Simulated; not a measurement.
## CuPd: the change of pressure and energy less free atoms with volume per atom

Periodic Kohn-Sham DFT of a crystal at fixed atoms; pressure and stress are positive in compression; the energy is the free energy less that of spherical unpolarised free atoms; site moments are those in the method's own spheres, positive along +z. The results are calculated, by an electronic-structure code.

Cell of the first row (space group Pm-3m, No. 221):
```
CELL_PARAMETERS angstrom
2.92990 0.00000 0.00000
0.00000 2.92990 0.00000
0.00000 0.00000 2.92990
ATOMIC_POSITIONS crystal
Cu 0.00000 0.00000 0.00000
Pd 0.50000 0.50000 0.50000
```

Settings of every row: method all-electron LAPW; functional PBEsol; relativity scalar; k mesh 12x12x12; filling fermi-dirac; smearing width 0.08 eV; basis error target 0.25 meV/atom; nucleus gaussian.

Atom start moment: 0 on all atoms.

Limits: the cell comes from a prototype or a list of computed structures and needn't be the stable phase.

```csv
row,volume per atom (Å³),pressure (GPa),energy less free atoms (eV/atom)
1,12.575,6.505,-4.5018
2,12.906,1.18,-4.5096
3,13.237,-3.364,-4.5072
4,13.568,?,?
5,13.899,-10.531,-4.4778
```

Question: what pressure and energy less free atoms should row 4 give?

Worked fit of pressure. Take u = (V_r/V)^(2/3) − 1 with V_r = 13.072 Å³ an atom, which is twice the finite (Eulerian) strain; such expansions in the strain, on which the Birch-Murnaghan equation of state is built, carry the rest volume and the bulk modulus. The shown rows have u = 0.02618, 0.00856, -0.00833, -0.04007. Least squares give pressure = −1.1872 + 269.773 × u + 913.86 × u² GPa; a straight line predicts inner rows, each left out in turn, worse (root mean square 0.63 against 0.018 GPa). The rows lie off it by 0.003, -0.009, 0.007, -0.001 (root mean square 0.0059 GPa). The pressure vanishes at u = 0.0043, or V = 12.99 Å³ an atom, and there the bulk modulus at fixed shape and fractions is B = −V dP/dV = (2/3)(1 + u) dP/du = 186 GPa. The withheld row has u = -0.02452, so the fit gives −1.1872 + 269.773 × (-0.02452) + 913.86 × (-0.02452)² = -7.253 GPa.

The calculation gave -7.236 GPa. The fit lies 0.017 GPa (0.1 % of the column's range) below it; its largest miss of a shown row is 0.009 GPa.

Worked fit of energy less free atoms. Take u = (V_r/V)^(2/3) − 1 with V_r = 13.072 Å³ an atom, which is twice the finite (Eulerian) strain; such expansions in the strain, on which the Birch-Murnaghan equation of state is built, carry the rest volume and the bulk modulus. The shown rows have u = 0.02618, 0.00856, -0.00833, -0.04007. Least squares give energy less free atoms = −4.50954 − 0.1351 × u + 16.407 × u² eV/atom; a straight line predicts inner rows, each left out in turn, worse (root mean square 0.011 against 0.00021 eV/atom). The rows lie off it by 0.0000, -0.0001, 0.0001, 0.0000. Its lowest point lies at u = 0.0041, or V = 12.99 Å³ an atom, and the curvature there gives the bulk modulus at fixed shape and fractions, B = (4/9)(1 + u)² E″(u)/V = 181 GPa. The withheld row has u = -0.02452, so the fit gives −4.50954 − 0.1351 × (-0.02452) + 16.407 × (-0.02452)² = -4.4964 eV/atom.

The calculation gave -4.4962 eV/atom. The fit lies 0.0002 eV/atom (0.63 % of the column's range) below it; its largest miss of a shown row is 0.0001 eV/atom.

Timing: 5 timed runs behind this (inputs of 2 atoms) needed 33 to 45 s of wall time each (median 34 s), on one thread (processor not recorded). The program was a development build.
